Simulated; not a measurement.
A plane-wave DFT run (scalar-relativistic PAW potentials unless the input names others): input and command.

```yaml
crystal:
  lattice:
    - [3.3174145446, 0.0, 0.0]
    - [-1.6587072723, 5.1453562257, 0.0]
    - [0.0, 0.0, 24.6840286018]
  atoms:
    - { symbol: P, position: [0.8947174926, 0.7894349852, 0.344352218] }
    - { symbol: P, position: [0.3947174926, 0.7894349852, 0.4045877728] }
    - { symbol: P, position: [0.6052825074, 0.2105650148, 0.429370197] }
    - { symbol: P, position: [0.0694122264, 0.1381482299, 0.4905486977] }
    - { symbol: P, position: [0.8300705599, 0.6578428186, 0.4827001921] }
    - { symbol: P, position: [0.265241179, 0.5276566235, 0.5376363463] }
    - { symbol: F, position: [0.5985745123, 0.1943232902, 0.4979345612] }
basis:
  ecutwfc: 420
  xc_grid: 2
  precision: f64
kpoints:
  mp_grid: { grid: [9, 6, 1] }
hamiltonian:
  xc: pbesol
scf:
  occupations: { method: gaussian, width: 0.1 }
  eigensolver: { kind: davidson }
output:
  forces: true
  eigenvalues: true
relax:
  adjacent_minimum: "off"
  f_tol: 0.03
  max_steps: 70
  constraints: [{ sites: [0, 1, 2] }]
efield:
  axis: 3
  dipole_correction: true
  ramp_width: 0.04
```

```bash
dft run input.yaml --threads 2 --pin off --max-ram 5120MiB --backend cpu --events-out ev --progress --plain --runs-dir out
```

Abridged log:
```
Basis set: ecut = 420 eV, 8199 PW (Γ), exchange–correlation on 48×80×360 points (8 copies of the dense FFT grid, shifted against one another)
Bands: 26, of which v1, the nominal top of the filled ones, is band 19 counted from 1 (18 counted from 0)
Symmetry: 1 space group operations
k-points: 28 of 54 (time reversal used)
SCF iter   1: F=—  HF=-5232.577319 eV  |F-HF|=—  |Δ(HF+E_count)|=         —  Δρ=6.51e-3  dr2=3.57e-1  ethr=1.77e-3  p=0.022 e·Å  D=9.31e-3 V/Å  ΔV_dip=-0.23 eV  dr2_dipole=1.30e-2  V_vac-E_F(+/−)=4.97/5.20 eV  ⟨swp⟩=12.2  Hψ=4205  notcnv=0
efield: sawtooth ramp at fractional position 0.9210 (placed from the atoms, in the widest stretch of the axis that holds none; the zero of the levels goes with the place), width 0.0400; the density the first Hamiltonian is built on has a dipole p = 0.022 e·Å; the dipole correction subtracts the counter field D = 9.31e-3 V/Å, which shifts the + side's vacuum level by -0.23 eV against the − side's; the planar-averaged density in the ramp window peaks in size at 2.5e-6 e/Å³
SCF iter   2: F=—  HF=-5232.549484 eV  |F-HF|=—  |Δ(HF+E_count)|=   2.78e-2  Δρ=5.43e-3  dr2=1.90e-1  ethr=9.64e-4  p=0.080 e·Å  D=3.42e-2 V/Å  ΔV_dip=-0.84 eV  dr2_dipole=1.01e-5  V_vac-E_F(+/−)=4.33/5.17 eV  ⟨swp⟩=5.1  Hψ=2258  notcnv=0  defer=27
SCF iter   3: F=—  HF=-5232.501986 eV  |F-HF|=—  |Δ(HF+E_count)|=   4.75e-2  Δρ=1.41e-3  dr2=2.71e-2  ethr=5.13e-4  p=0.068 e·Å  D=2.93e-2 V/Å  ΔV_dip=-0.72 eV  dr2_dipole=2.11e-3  V_vac-E_F(+/−)=4.47/5.19 eV  ⟨swp⟩=3.7  Hψ=1914  notcnv=0  defer=8
SCF iter   4: F=—  HF=-5232.498926 eV  |F-HF|=—  |Δ(HF+E_count)|=   3.06e-3  Δρ=6.79e-4  dr2=5.22e-3  ethr=7.32e-5  p=0.075 e·Å  D=3.22e-2 V/Å  ΔV_dip=-0.80 eV  dr2_dipole=4.12e-4  V_vac-E_F(+/−)=4.40/5.20 eV  ⟨swp⟩=2.2  Hψ=1279  notcnv=0  defer=1
SCF iter   5: F=—  HF=-5232.498484 eV  |F-HF|=—  |Δ(HF+E_count)|=   4.42e-4  Δρ=2.21e-4  dr2=4.10e-4  ethr=1.17e-6  p=0.080 e·Å  D=3.42e-2 V/Å  ΔV_dip=-0.84 eV  dr2_dipole=1.45e-5  V_vac-E_F(+/−)=4.35/5.20 eV  ⟨swp⟩=3.0  Hψ=2705  notcnv=0
SCF iter   6: F=—  HF=-5232.498532 eV  |F-HF|=—  |Δ(HF+E_count)|=   4.74e-5  Δρ=8.19e-5  dr2=7.29e-5  ethr=1.11e-6  p=0.079 e·Å  D=3.39e-2 V/Å  ΔV_dip=-0.84 eV  dr2_dipole=7.07e-6  V_vac-E_F(+/−)=4.36/5.19 eV  ⟨swp⟩=2.9  Hψ=1307  notcnv=0
SCF iter   7: F=-5232.498549 eV  HF=-5232.498553 eV  |F-HF|=4.13e-6  |Δ(HF+E_count)|=   2.14e-5  Δρ=3.07e-5  dr2=9.21e-6  ethr=1.97e-7  p=0.079 e·Å  D=3.38e-2 V/Å  ΔV_dip=-0.83 eV  dr2_dipole=3.58e-7  V_vac-E_F(+/−)=4.36/5.19 eV  ⟨swp⟩=3.0  Hψ=1416  notcnv=0
SCF 1 converged in 7 iterations: F = -5232.498549 eV  dr2 = 9.21e-6
  Residual-converged pass: ⟨swp⟩=4.3  Hψ=2180  notcnv=0  max |occ|·‖R‖ = 9.9e-5 eV (tolerance 1.0e-4 eV) dr2=8.45e-6  dr2_onsite=6.58e-8  max |Δocc| = 2.2e-7
relax step   1: F+E_penalty+E_count = -5232.49854907 eV  Δ(F+E_penalty+E_count) = +0.000e0 eV  max|allowed force component| = 7.773e0 eV/Å  Δτ_max = 0.0000 Å  (7 SCF iters, dr2 threshold 2.25e-5 eV, accepted)
Initial density: handed on by an earlier stage of this run
Initial wavefunctions: those handed on with the density
SCF iter   1: F=—  HF=-5233.607838 eV  |F-HF|=—  |Δ(HF+E_count)|=         —  Δρ=8.69e-3  dr2=1.91e-1  ethr=4.40e-4  p=0.079 e·Å  D=3.38e-2 V/Å  ΔV_dip=-0.83 eV  dr2_dipole=2.26e-3  V_vac-E_F(+/−)=4.42/5.26 eV  ⟨swp⟩=6.0  Hψ=4030  notcnv=0  defer=21
efield: sawtooth ramp at fractional position 0.9210 (handed on by an earlier solve), width 0.0400; the density the first Hamiltonian is built on has a dipole p = 0.079 e·Å; the dipole correction subtracts the counter field D = 3.38e-2 V/Å, which shifts the + side's vacuum level by -0.83 eV against the − side's; the planar-averaged density in the ramp window peaks in size at 6.3e-7 e/Å³
   ...
SCF iter   4: F=—  HF=-5239.051097 eV  |F-HF|=—  |Δ(HF+E_count)|=   7.40e-5  Δρ=3.89e-5  dr2=5.89e-6  ethr=1.48e-8  p=0.007 e·Å  D=3.15e-3 V/Å  ΔV_dip=-0.08 eV  dr2_dipole=1.59e-8  V_vac-E_F(+/−)=5.29/5.36 eV  ⟨swp⟩=3.1  Hψ=2951  notcnv=0
SCF iter   5: F=—  HF=-5239.051103 eV  |F-HF|=—  |Δ(HF+E_count)|=   5.68e-6  Δρ=8.30e-6  dr2=1.93e-7  ethr=1.48e-8  p=0.007 e·Å  D=3.10e-3 V/Å  ΔV_dip=-0.08 eV  dr2_dipole=5.66e-11  V_vac-E_F(+/−)=5.29/5.36 eV  ⟨swp⟩=3.0  Hψ=1630  notcnv=0
SCF iter   6: F=-5239.051103 eV  HF=-5239.051103 eV  |F-HF|=5.93e-8  |Δ(HF+E_count)|=   1.34e-7  Δρ=2.56e-6  dr2=2.17e-8  ethr=5.23e-10  p=0.007 e·Å  D=3.11e-3 V/Å  ΔV_dip=-0.08 eV  dr2_dipole=8.51e-10  V_vac-E_F(+/−)=5.29/5.36 eV  ⟨swp⟩=3.0  Hψ=1672  notcnv=0
SCF 14 converged in 6 iterations: F = -5239.051103 eV  dr2 = 2.17e-8
  Residual-converged pass: ⟨swp⟩=4.0  Hψ=1826  notcnv=0  max |occ|·‖R‖ = 6.5e-6 eV (tolerance 6.7e-6 eV) dr2=2.27e-8  dr2_onsite=7.39e-10  max |Δocc| = 9.8e-11
relax step  14: F+E_penalty+E_count = -5239.05110329 eV  Δ(F+E_penalty+E_count) = +9.749e-4 eV  max|allowed force component| = 1.024e-1 eV/Å  Δτ_max = 0.0569 Å  (6 SCF iters, rejected (line search))
SCF iter   1: F=—  HF=-5239.054750 eV  |F-HF|=—  |Δ(HF+E_count)|=         —  Δρ=1.46e-3  dr2=2.86e-3  ethr=6.45e-5  p=0.007 e·Å  D=3.11e-3 V/Å  ΔV_dip=-0.08 eV  dr2_dipole=2.48e-5  V_vac-E_F(+/−)=5.29/5.37 eV  ⟨swp⟩=4.0  Hψ=2153  notcnv=0
efield: sawtooth ramp at fractional position 0.9210 (handed on by an earlier solve), width 0.0400; the density the first Hamiltonian is built on has a dipole p = 0.007 e·Å; the dipole correction subtracts the counter field D = 3.11e-3 V/Å, which shifts the + side's vacuum level by -0.08 eV against the − side's; the planar-averaged density in the ramp window peaks in size at 8.5e-7 e/Å³
SCF iter   2: F=—  HF=-5239.054385 eV  |F-HF|=—  |Δ(HF+E_count)|=   3.65e-4  Δρ=4.73e-4  dr2=6.48e-4  ethr=7.74e-6  p=0.007 e·Å  D=3.20e-3 V/Å  ΔV_dip=-0.08 eV  dr2_dipole=2.98e-6  V_vac-E_F(+/−)=5.29/5.37 eV  ⟨swp⟩=3.0  Hψ=1592  notcnv=0
SCF iter   3: F=—  HF=-5239.054237 eV  |F-HF|=—  |Δ(HF+E_count)|=   1.48e-4  Δρ=2.42e-4  dr2=1.60e-4  ethr=1.75e-6  p=0.007 e·Å  D=2.90e-3 V/Å  ΔV_dip=-0.07 eV  dr2_dipole=1.74e-7  V_vac-E_F(+/−)=5.30/5.37 eV  ⟨swp⟩=4.0  Hψ=1700  notcnv=0
SCF iter   4: F=—  HF=-5239.054204 eV  |F-HF|=—  |Δ(HF+E_count)|=   3.28e-5  Δρ=2.66e-5  dr2=2.35e-6  ethr=6.06e-9  p=0.007 e·Å  D=2.96e-3 V/Å  ΔV_dip=-0.07 eV  dr2_dipole=1.91e-9  V_vac-E_F(+/−)=5.30/5.37 eV  ⟨swp⟩=3.5  Hψ=3063  notcnv=0
SCF iter   5: F=-5239.054202 eV  HF=-5239.054202 eV  |F-HF|=1.06e-7  |Δ(HF+E_count)|=   2.05e-6  Δρ=4.89e-6  dr2=6.28e-8  ethr=6.06e-9  p=0.007 e·Å  D=3.00e-3 V/Å  ΔV_dip=-0.07 eV  dr2_dipole=1.06e-13  V_vac-E_F(+/−)=5.29/5.37 eV  ⟨swp⟩=3.0  Hψ=1575  notcnv=0
SCF 15 converged in 5 iterations: F = -5239.054202 eV  dr2 = 6.28e-8
  Residual-converged pass: ⟨swp⟩=5.0  Hψ=2242  notcnv=0  max |occ|·‖R‖ = 6.6e-6 eV (tolerance 6.7e-6 eV) dr2=6.78e-8  dr2_onsite=2.28e-9  max |Δocc| = 1.9e-9
relax step  15: F+E_penalty+E_count = -5239.05420187 eV  Δ(F+E_penalty+E_count) = -2.124e-3 eV  max|allowed force component| = 9.324e-3 eV/Å  Δτ_max = 0.0254 Å  (5 SCF iters, accepted)
SCF converged after 5 iterations
Free energy (F): -5239.054202 eV
Harris-Foulkes:  -5239.054202 eV  (|F-HF|=1.06e-7)
Internal energy: -5239.044855 eV  (E = F + TS)
E sigma→0 (E₀):  -5239.049529 eV
Entropy (-TS):   -0.009347 eV (-1.335 meV/atom)
Fermi energy:    -1.754682 eV
Dipole field:    D = 0.002998 V/Å  (p = 0.006980 e·Å, saw-weighted, corrected)
Work function:   Φ+ = 5.2943 eV   Φ− = 5.3683 eV
Levels:          The Fermi level and band energies are counted from a zero that moves with the ramp; work functions are not
--- Forces (eV/Å), atoms counted from 1 ---
  atom   1  P      0.16660468    -0.17487616     0.78283682
  atom   2  P     -0.10940109     0.24916980    -1.37900009
  atom   3  P     -0.05570317    -0.07547189     0.59205147
  atom   4  P     -0.00101548    -0.00118584     0.00896538
  atom   5  P     -0.00822540     0.00879714     0.00005830
  atom   6  P      0.00932434    -0.00573865    -0.00177789
  atom   7  F     -0.00151518    -0.00062864    -0.00317180
--- Relaxed structure (15 steps of the walk, 14 accepted, 0 SCFs on fresh bases) ---
  F+E_penalty+E_count = -5239.05420187 eV   max|allowed force component| = 9.324e-3 eV/Å
  atoms:
    - { symbol: P, position: [0.89471749, 0.78943498, 0.34435221] }
    - { symbol: P, position: [0.39471749, 0.78943498, 0.4045877728] }
    - { symbol: P, position: [0.60528250, 0.21056501, 0.429370197] }
    - { symbol: P, position: [0.03590910, 0.14487371, 0.49399944] }
    - { symbol: P, position: [0.87760464, 0.68821817, 0.48516179] }
    - { symbol: P, position: [0.30422058, 0.54216902, 0.53791228] }
    - { symbol: F, position: [0.72406727, 0.07784671, 0.55117282] }
```

Apart from outputs and empty bands, the input differs from a reference run on usual settings in basis.xc_grid: not typed → 2; scf.eigensolver.kind: not typed → "davidson"; basis.precision: not typed → "f64". The reference, at the same start, ended its own course with largest force 1.406 eV/Å (on an atom or along a direction that it held fixed), no gap on the mesh. This run converged in 86 SCF iterations over all its steps (reference: 89) with an energy at zero smearing within 0.01 meV/atom of the reference's, largest force 1.406 eV/Å, no gap on the mesh.

It took 2.5 min on 2 threads of Intel(R) Xeon(R) 6975P-C (Granite Rapids), on a shared host, peak memory 0.65 GiB.